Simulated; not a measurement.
# NiO2 (P-3m1): reference runs, part 2 of 3

## (3) Single point, PBE, collinear spin, ferromagnetic start (atoms moved at random, drawn with an rms of 0.05 Å)

The input, input.yaml:

```yaml
crystal:
  lattice:
    - [2.798781865, 0.0, 0.0]
    - [-1.3993909325, 2.4238161948, 0.0]
    - [0.0, 0.0, 4.618273]
  atoms:
    - { symbol: Ni, position: [0.020512, 0.02533, 0.492864], spin: 1.0 }
    - { symbol: O, position: [0.327091, 0.678121, 0.291943] }
    - { symbol: O, position: [0.68161, 0.332384, 0.711944] }
hamiltonian:
  xc: pbe
  pseudopotentials: { kind: paw }
magnetization:
  spin_polarized: true
kpoints:
  mp_grid: { grid: [11, 11, 6] }
scf:
  occupations: { method: fermi_dirac, width: 0.05 }
output:
  forces: true
  stress: true
  eigenvalues: true
```

Potentials or basis: built-in PAW.

The run is started by

```sh
$ dft run input.yaml --threads 2 --pin off --max-ram 5120MiB --backend cpu --events-out ev --progress --plain --runs-dir out
```

The program printed:

```text
Warning: RAYON_NUM_THREADS=2 ignored (pool sized by the plan → 2); use --threads N
Engine: dft, aarch64-unknown-linux-gnu
Pseudopotentials: kind: paw
Pseudopotential: Ni, paw, valence charge 18, recommended cutoff 420 eV (normal), Ni.paw
Pseudopotential: O, paw, valence charge 6, recommended cutoff 420 eV (normal), O.paw
Functional definition: PBE
  parameter kappa = 0.804
  parameter beta = 0.06672455060314922
  exchange = pbe_x(kappa = kappa, mu = beta*pi^2/3)
  correlation = pbe_c(beta = beta)
Crystal: 3 atoms, lattice volume = 31.329 Å³
Basis set: ecut = 420 eV, 603 PW (Γ), exchange–correlation on 40×40×64 points (8 copies of the dense FFT grid, shifted against one another)
Bands: 20, of which v1, the nominal top of the filled ones, is band 15 counted from 1 (14 counted from 0)
Symmetry: 1 space group operations
Space group: P1 (ITA 1), of the structure as read, at distance tolerance 3.2e-5 Å
Magnetic group: BNS 1.1 (UNI 1), of the structure as read, at distance tolerance 3.2e-5 Å
k-points: 364 of 726 (time reversal used)
Non-local potential: Ni, projectors of the file, l = 0: 3, l = 1: 2, l = 2: 3, l = 3: 1
Non-local potential: O, projectors of the file, l = 0: 2, l = 1: 2, l = 2: 1
PAW form: soft (Blöchl's): semilocal exchange-correlation on the pseudo side does not see the compensation charge
PAW one-centre angular grid: Ni, 590 points (default); XC on 64 Gauss nodes
PAW one-centre angular grid: O, 110 points (default); XC on 64 Gauss nodes
Initial density: superposition of atomic densities (chi_scale 0.1, normalization cell, long waves kept (reshape's long-wave potential 0.20 eV rms))
Starting moments: Σ|m| = 1 μB on 1 of 3 sites
Initial wavefunctions: pseudopotential atomic-orbital guess
Functional: x = pbe(κ = 0.804, μ = 0.2195149727645171), c = pbe(β = 0.06672455060314922)
SCF iter   1: F=—  HF=-6970.893466 eV  |F-HF|=—  |Δ(HF+E_count)|=         —  Δρ=1.68e-1 (↑5.21e-2 ↓1.68e-1)  dr2=9.46e0  dr2_m=1.80e0  M=0.000 μB ∫|m|=0.115 μB  β_m=0.30  ethr=3.10e-3  ⟨swp⟩=5.6  Hψ=62210  notcnv=0
Mixer restart at iter 1: flushing history
preconditioner: auto → none  [insulator: Δε(μ)=0.678 eV  Ē_g=14.155 eV  σ=0.050 eV  W_gap=1.00  n_scr=8 (ndim 8)  ℏωp=31.1 eV  f_vac=0.137  D(μ)=0.00/eV (n_scr^D=0)  ε∞_Penn≈5.8]
SCF iter   2: F=—  HF=-6972.890793 eV  |F-HF|=—  |Δ(HF+E_count)|=    2.00e0  Δρ=1.32e-1 (↑1.32e-1 ↓5.64e-2)  dr2=4.95e0  dr2_m=9.43e-1  M=0.000 μB ∫|m|=0.081 μB  β_m=0.26  ethr=3.10e-3  ⟨swp⟩=3.6  Hψ=39553  notcnv=0  defer=44
SCF iter   3: F=—  HF=-6971.370926 eV  |F-HF|=—  |Δ(HF+E_count)|=    1.52e0  Δρ=6.37e-2 (↑4.86e-2 ↓6.37e-2)  dr2=4.84e-1  dr2_m=6.62e-1  M=0.000 μB ∫|m|=0.083 μB  β_m=0.27  ethr=3.10e-3  ⟨swp⟩=3.2  Hψ=33277  notcnv=0  defer=5
SCF iter   4: F=—  HF=-6971.789787 eV  |F-HF|=—  |Δ(HF+E_count)|=   4.19e-1  Δρ=5.65e-2 (↑4.30e-2 ↓5.65e-2)  dr2=2.90e0  dr2_m=1.86e-1  M=0.000 μB ∫|m|=0.055 μB  β_m=0.26  ethr=1.61e-3  ⟨swp⟩=3.5  Hψ=30117  notcnv=0  defer=32
SCF iter   5: F=—  HF=-6971.650056 eV  |F-HF|=—  |Δ(HF+E_count)|=   1.40e-1  Δρ=8.42e-3 (↑4.73e-3 ↓8.42e-3)  dr2=2.39e-2  dr2_m=7.12e-3  M=0.000 μB ∫|m|=0.028 μB  β_m=0.36  ethr=1.61e-3  ⟨swp⟩=3.3  Hψ=27935  notcnv=0  defer=32
SCF iter   6: F=—  HF=-6971.657516 eV  |F-HF|=—  |Δ(HF+E_count)|=   7.46e-3  Δρ=3.79e-3 (↑3.79e-3 ↓2.71e-3)  dr2=1.32e-2  dr2_m=7.33e-4  M=-0.000 μB ∫|m|=0.016 μB  β_m=0.46  ethr=7.98e-5  ⟨swp⟩=2.7  Hψ=29889  notcnv=0  defer=20
SCF iter   7: F=—  HF=-6971.656440 eV  |F-HF|=—  |Δ(HF+E_count)|=   1.08e-3  Δρ=1.42e-3 (↑8.73e-4 ↓1.42e-3)  dr2=5.59e-4  dr2_m=1.92e-4  M=-0.000 μB ∫|m|=0.010 μB  β_m=0.65  ethr=4.41e-5  ⟨swp⟩=1.0  Hψ=14576  notcnv=0  defer=20
SCF iter   8: F=—  HF=-6971.656760 eV  |F-HF|=—  |Δ(HF+E_count)|=   3.20e-4  Δρ=7.01e-4 (↑2.29e-4 ↓7.01e-4)  dr2=1.51e-4  dr2_m=2.55e-5  M=-0.000 μB ∫|m|=0.004 μB  β_m=0.72  ethr=1.86e-6  ⟨swp⟩=1.8  Hψ=17338  notcnv=0  defer=20
SCF iter   9: F=—  HF=-6971.656759 eV  |F-HF|=—  |Δ(HF+E_count)|=   1.31e-6  Δρ=1.61e-4 (↑1.61e-4 ↓7.01e-5)  dr2=1.22e-5  dr2_m=1.07e-6  M=-0.000 μB ∫|m|=0.001 μB  β_m=0.71  ethr=5.05e-7  ⟨swp⟩=2.5  Hψ=21808  notcnv=0  defer=20
SCF iter  10: F=—  HF=-6971.656760 eV  |F-HF|=—  |Δ(HF+E_count)|=   1.35e-6  Δρ=7.43e-5 (↑7.43e-5 ↓3.06e-5)  dr2=2.85e-6  dr2_m=2.01e-7  M=-0.000 μB ∫|m|=0.000 μB  β_m=0.79  ethr=4.06e-8  ⟨swp⟩=2.1  Hψ=21075  notcnv=0  defer=20
SCF iter  11: F=—  HF=-6971.656761 eV  |F-HF|=—  |Δ(HF+E_count)|=   6.76e-7  Δρ=2.75e-5 (↑2.75e-5 ↓1.49e-5)  dr2=3.59e-7  dr2_m=3.18e-8  M=-0.000 μB ∫|m|=0.000 μB  β_m=0.82  ethr=9.49e-9  ⟨swp⟩=1.8  Hψ=17019  notcnv=0  defer=20
SCF iter  12: F=—  HF=-6971.656761 eV  |F-HF|=—  |Δ(HF+E_count)|=   8.10e-8  Δρ=5.92e-6 (↑5.92e-6 ↓4.04e-6)  dr2=2.36e-8  dr2_m=8.66e-10  M=0.000 μB ∫|m|=0.000 μB  β_m=0.73  ethr=1.20e-9  ⟨swp⟩=2.4  Hψ=21886  notcnv=0  defer=20
SCF iter  13: F=—  HF=-6971.656761 eV  |F-HF|=—  |Δ(HF+E_count)|=   2.24e-9  Δρ=2.02e-6 (↑1.10e-6 ↓2.02e-6)  dr2=9.35e-10  dr2_m=5.30e-10  M=0.000 μB ∫|m|=0.000 μB  β_m=0.87  ethr=7.86e-11  ⟨swp⟩=2.5  Hψ=21103  notcnv=0  defer=20
SCF iter  14: F=—  HF=-6971.656761 eV  |F-HF|=—  |Δ(HF+E_count)|=  3.47e-10  Δρ=1.11e-6 (↑4.86e-7 ↓1.11e-6)  dr2=5.56e-10  dr2_m=9.13e-11  M=0.000 μB ∫|m|=0.000 μB  β_m=0.84  ethr=3.12e-12  ⟨swp⟩=2.0  Hψ=21313  notcnv=0  defer=20
SCF iter  15: F=-6971.656761 eV  HF=-6971.656761 eV  |F-HF|=4.51e-9  |Δ(HF+E_count)|=  5.07e-10  Δρ=1.84e-6 (↑1.84e-6 ↓1.51e-6)  dr2=4.74e-9  dr2_m=8.21e-12  M=0.000 μB ∫|m|=0.000 μB  ethr=1.85e-12  ⟨swp⟩=1.2  Hψ=40066  notcnv=0
SCF 1 converged in 15 iterations: F = -6971.656761 eV  dr2 = 4.74e-9
WARN: the starting moments were not kept: the SCF closed with an absolute magnetisation of 3.8e-6 μB, where they sum to 1 μB in size (1 site). That is at most 0.1 of that sum. Measured as dr2_m measures the in/out step, that magnetisation stands 9.0e-12 eV from none, at or under the dr2_threshold of 1.0e-7 eV: it is no larger than a step whose dr2_m would equal this threshold. The system may hold no moment; this SCF shows only that its start led to no more than that. To try another start: raise the starting moments (crystal.atoms[].spin, magnetization.per_species, magnetization.initial_magnetization, or on a non-collinear deck that types none of these the spinor_matrix: blocks that start its atoms; where the total moment is fixed, keep their sum and leave initial_magnetization as it is; typed ones take the place of any that the run laid by itself, positive ones on a crystal's lanthanoids without a Hubbard term where scf.initial_density.shell_occupations: [] is typed) or, if the notice of its spin-set hold's release reads "site moments contracting" or "site moments show no strong build", lengthen the hold (scf.mixing.spin_hold: { on: { confirm: 4 } }). Each may lead to a state that holds a moment. A second SCF, from the converged charge density, with the starting moments and any scf.initial_density.shell_occupations laid on it anew, would have followed, and was not run: the deck does not ask for one (magnetization.retry_lost_moments is false, the default). To let it run, set magnetization.retry_lost_moments: true and run the deck again, where that key's refused combinations let it; where memory then withholds it, that run's warning says so.
SCF converged after 15 iterations
Magnetization: 0.0000 μB (15.0000 up, 15.0000 down)
Absolute magnetization: 0.0000 μB (∫|ρ↑−ρ↓|, with the PAW one-centre terms)
Spin contamination: 0.0000 ħ² per cell (⟨S²⟩ above its minimum at these occupations)
Per-site moments (μB) at R_I (Å): [(5.140592809106363e-7, 0.7569785071851413), (1.0718122796310235e-6, 0.7569785071851413), (-1.7243018354977758e-6, 0.76917888163814)]
Free energy (F): -6971.656761 eV
Harris-Foulkes:  -6971.656761 eV  (|F-HF|=4.51e-9)
Internal energy: -6971.656755 eV  (E = F + TS)
E sigma→0 (E₀):  -6971.656758 eV
Entropy (-TS):   -0.000006 eV (-0.002 meV/atom)
Fermi energy:    7.761520 eV
--- Per-component energies (eV) ---
  E_band       = -502.403720
  E_kinetic    = 623.067969
  E_local      = -6014.976245  (includes V_loc(G=0)·N_el)
  E_nonlocal   = 722.328602
  E_hartree    = 2519.319293
  E_xc         = -230.871548
  E_vxc        = -295.668254  (∫ρ·V_xc dr)
  E_paw        = -1934.282502  (= ΣΔE_a)
  E_vpaw       = -575.800175  (= ΣTr[D̂ρ^β])
  E_aug_tail   = 0.004893  (compensation charges beyond the density's cutoff)
  E_ewald      = -2656.247217
  E_smearing   = -0.000006  (= −TS)
  E_closure    = 0.000000  (closes the sum)
  Σ components = -6971.656761   (vs F -6971.656761, Δ=0.00e0)
--- Forces (eV/Å), atoms counted from 1 ---
  atom   1  Ni    -0.43050482    -1.02170958     1.27117229
  atom   2  O      0.72448085     0.38398763    -0.35484668
  atom   3  O     -0.29397779     0.63772383    -0.91625986
  max |Σ_I F_I| component: 6.57e-5 eV/Å
--- Stress (GPa, compression-positive) ---
        2.883729      -1.821678      -4.896128
       -1.821678       2.475054       1.452422
       -4.896128       1.452422      -1.172066
  P = ⅓ Tr σ = 1.3956 GPa (13.956 kbar)
--- Band table (eV; the first three rows and the last of 728) ---
  k-point 0 ↑: bands = ["-96.9045", "-57.3593", "-57.2828", "-57.0921", "-12.2189", "-9.8875", "1.4886", "1.9004", "2.0323", "5.0841", "5.1572", "6.2687", "6.4073", "6.5582", "6.8799", "9.3225", "9.5706", "14.9217", "18.4171", "22.2002"]
  k-point 1 ↑: bands = ["-96.9045", "-57.3593", "-57.2828", "-57.0921", "-12.1904", "-9.9373", "1.6375", "1.9043", "2.0361", "5.0828", "5.1557", "6.1398", "6.2709", "6.4350", "7.0154", "9.3329", "9.5796", "15.2527", "18.3188", "22.0529"]
  k-point 2 ↑: bands = ["-96.9045", "-57.3593", "-57.2828", "-57.0921", "-12.1300", "-10.0399", "1.8853", "1.9901", "2.0626", "5.0803", "5.1511", "5.5660", "6.2516", "6.4037", "7.1101", "9.3549", "9.5988", "16.0807", "17.9248", "21.7955"]
  k-point 363 ↓: bands = ["-96.9003", "-57.3803", "-57.3197", "-57.0854", "-10.6585", "-10.0620", "1.1540", "2.1985", "2.8176", "3.4576", "4.2090", "5.1610", "5.7756", "6.0166", "6.5471", "8.8241", "9.2877", "19.1034", "20.8832", "22.2103"]
```

It took 29 s on 2 threads of Arm Neoverse V2, shared host; peak memory 0.68 GiB.

Results:

* Free energy: -6971.6568 eV
* Pressure: 1.4 GPa
* Largest force: 1.687 eV/Å
* Band gap on the k mesh: 0.86 eV, indirect (least direct gap 1.12 eV)
* Net moment: 0.00 μB per cell
* Absolute moment: 0.00 μB per cell

Forces in eV/Å, atoms in the order of the input:
```
Ni  -0.431 -1.022  1.271
O    0.724  0.384 -0.355
O   -0.294  0.638 -0.916
```

Stress tensor (GPa, compression positive):
```
 2.88 -1.82 -4.90
-1.82  2.48  1.45
-4.90  1.45 -1.17
```

Levels at points of the mesh, in eV from the valence-band top:
Spin up:
| k point | band 12 | band 13 | band 14 | band 15 | band 16 | band 17 | band 18 | band 19 |
| --- | --- | --- | --- | --- | --- | --- | --- | --- |
| (0.00, 0.00, 0.00) | -1.03 | -0.89 | -0.74 | -0.42 | 2.02 | 2.27 | 7.62 | 11.12 |
| (0.00, 0.00, -0.50) | -2.03 | -1.06 | -0.91 | -0.17 | 2.06 | 2.31 | 9.60 | 10.00 |
Spin down:
```tsv
k point	band 13	band 14	band 15	band 16	band 17	band 18
(0.00, 0.00, 0.00)	-0.89	-0.74	-0.42	2.02	2.27	7.62
(0.00, 0.00, -0.50)	-1.06	-0.91	-0.17	2.06	2.31	9.60
```

Caveat: odd divisions of the mesh miss points on the zone boundary, where band edges often lie, so the gap on the mesh can be too wide; the pressure holds a Pulay correction of +0.9 GPa for the finite cutoff; the starting moments weren't kept. A k mesh can miss the band edges.

## (4) Single point, PBE, collinear spin, ferromagnetic start, 9.82 Å³/atom (volume scaled by 0.94)

The input, input.yaml:

```yaml
crystal:
  lattice:
    - [2.7416478363, 0.0, 0.0]
    - [-1.3708239181, 2.3743366745, 0.0]
    - [0.0, 0.0, 4.5239960771]
  atoms:
    - { symbol: Ni, position: [0.0, 0.0, 0.5], spin: 1.0 }
    - { symbol: O, position: [0.3333333333, 0.6666666667, 0.293961] }
    - { symbol: O, position: [0.6666666667, 0.3333333333, 0.706039] }
hamiltonian:
  xc: pbe
  pseudopotentials: { kind: paw }
magnetization:
  spin_polarized: true
kpoints:
  mp_grid: { grid: [11, 11, 6] }
scf:
  occupations: { method: fermi_dirac, width: 0.05 }
output:
  forces: true
  stress: true
  eigenvalues: true
```

The run is started by

```sh
$ dft run input.yaml --threads 2 --pin off --max-ram 5120MiB --backend cpu --events-out ev --progress --plain --runs-dir out
```

It took 3 s on 2 threads of Arm Neoverse V2, shared host; peak memory 0.36 GiB.

Results (log left out):

```yaml
Free_energy: -6971.6310 eV
Pressure: 16.8 GPa
Largest_force: 0.856 eV/Å
Band_gap_on_the_k_mesh: 1.03 eV, indirect (least direct gap 1.33 eV)
Net_moment: 0.00 μB per cell
Absolute_moment: 0.00 μB per cell
```

Caveat: odd divisions of the mesh miss points on the zone boundary, where band edges often lie, so the gap on the mesh can be too wide; the pressure holds a Pulay correction of +0.9 GPa for the finite cutoff; the starting moments weren't kept.

## (5) Single point, PBE, collinear spin, ferromagnetic start, 10.03 Å³/atom (volume scaled by 0.96)

Edit input.yaml of step 4 so:

```diff
@@ -2,5 +2,5 @@
   lattice:
-    - [2.7416478363, 0.0, 0.0]
-    - [-1.3708239181, 2.3743366745, 0.0]
-    - [0.0, 0.0, 4.5239960771]
+    - [2.7609558516, 0.0, 0.0]
+    - [-1.3804779258, 2.3910579062, 0.0]
+    - [0.0, 0.0, 4.5558562541]
   atoms:
```

The run is started by

```sh
$ dft run input.yaml --threads 2 --pin off --max-ram 5120MiB --backend cpu --events-out ev --progress --plain --runs-dir out
```

Run time: 3 s. Hardware: 2 threads of Arm Neoverse V2, shared host; peak memory 0.36 GiB.

The run converged. Its results:

- Free energy: -6971.6864 eV
- Pressure: 11.6 GPa
- Largest force: 0.532 eV/Å
- Band gap on the k mesh: 1.01 eV, indirect (least direct gap 1.29 eV)
- Net moment: 0.00 μB per cell
- Absolute moment: 0.00 μB per cell

Caveat: odd divisions of the mesh miss points on the zone boundary, where band edges often lie, so the gap on the mesh can be too wide; the pressure holds a Pulay correction of +0.9 GPa for the finite cutoff; the starting moments weren't kept.

## (6) Single point, PBE, collinear spin, ferromagnetic start, 10.23 Å³/atom (volume scaled by 0.98)

Edit input.yaml of step 5 so:

```diff
@@ -2,5 +2,5 @@
   lattice:
-    - [2.7609558516, 0.0, 0.0]
-    - [-1.3804779258, 2.3910579062, 0.0]
-    - [0.0, 0.0, 4.5558562541]
+    - [2.7799975281, 0.0, 0.0]
+    - [-1.3899987641, 2.4075484819, 0.0]
+    - [0.0, 0.0, 4.5872769453]
   atoms:
```

Potentials or basis: built-in PAW.

The run is started by

```sh
$ dft run input.yaml --threads 2 --pin off --max-ram 5120MiB --backend cpu --events-out ev --progress --plain --runs-dir out
```

Run time: 3.5 s. Hardware: 2 threads of Arm Neoverse V2, shared host; peak memory 0.37 GiB.

It converged, with:

- Free energy: -6971.7226 eV
- Pressure: 7.0 GPa
- Largest force: 0.233 eV/Å
- Band gap on the k mesh: 0.98 eV, indirect (least direct gap 1.25 eV)
- Net moment: 0.00 μB per cell
- Absolute moment: 0.00 μB per cell

Caveat: odd divisions of the mesh miss points on the zone boundary, where band edges often lie, so the gap on the mesh can be too wide; the pressure holds a Pulay correction of +0.9 GPa for the finite cutoff; the starting moments weren't kept.

(Part 2 of 3 ends here.)
